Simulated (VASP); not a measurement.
# Find the fault: KCl, G0W0 on LDA

KCl, Fm-3m (no. 225), 2 atoms in the cell. LDA, GW; PAW potentials K_sv_GW, Cl_GW (LDA set).

The run ends normally, but its results are wrong: quasiparticle gap at the zone centre 7.54 in place of 7.71 eV; correction of the gap between the band edges on the mesh 2.79 in place of 2.97 eV.

The input:

INCAR.step1:
```
SYSTEM = KCl
PREC = Accurate
ENCUT = 300
ISMEAR = 0
SIGMA = 0.05
LASPH = .TRUE.
LREAL = .FALSE.
GGA = CA
ALGO = Normal
EDIFF = 1E-8
NELM = 150
LWAVE = .TRUE.
LCHARG = .FALSE.
KPAR = 4
```

INCAR.step2, as INCAR.step1 but for:
```
- ALGO = Normal
- NELM = 150
+ ALGO = Exact
+ NELM = 1
+ ISTART = 1
+ NBANDS = 24
+ LOPTICS = .TRUE.
```

INCAR.step3:
```
SYSTEM = KCl
PREC = Accurate
ENCUT = 300
ISMEAR = 0
SIGMA = 0.05
LASPH = .TRUE.
LREAL = .FALSE.
GGA = CA
ALGO = EVGW0
NBANDS = 24
NBANDSGW = 12
ENCUTGW = 20
NOMEGA = 48
PRECFOCK = Normal
ISTART = 1
LWAVE = .FALSE.
LCHARG = .FALSE.
NELMGW = 1
KPAR = 4
```

KPOINTS:
```
k-points
0
Gamma
  3 3 3
```

POSCAR:
```
KCl
1.0
    0.0000000000      3.1464700000      3.1464700000
    3.1464700000      0.0000000000      3.1464700000
    3.1464700000      3.1464700000      0.0000000000
K Cl
1 1
Direct
    0.0000000000      0.0000000000      0.0000000000
    0.5000000000      0.5000000000      0.5000000000
```

Commands (each step's output is kept before the next begins):
```
cat potpaw_LDA.64/K_sv_GW/POTCAR potpaw_LDA.64/Cl_GW/POTCAR > POTCAR
cp INCAR.step1 INCAR
mpirun -np 4 vasp_std > vasp.out
cp INCAR.step2 INCAR
mpirun -np 4 vasp_std > vasp.out
cp INCAR.step3 INCAR
mpirun -np 4 vasp_std > vasp.out
```

## Answer

Cause: response cutoff far too low.

Response cutoff (eV): 20 becomes 100.

Changes that mend it:
```
(step 2)
- NBANDS = 24
+ NBANDS = 220
(step 3)
- NBANDS = 24
- ENCUTGW = 20
+ NBANDS = 220
+ ENCUTGW = 100
```

The working inputs serve as the yardstick here. Their own meshes and cutoffs needn't be converged.

Time and hardware: 3 timed runs behind this (inputs of 2 atoms) took 5.1 s to 17 min of wall time each, on 4 MPI ranks of Intel Xeon 6975P-C (Granite Rapids). Of these: LDA relaxation, 17 min. The hosts were shared with other jobs, which can slow a run.
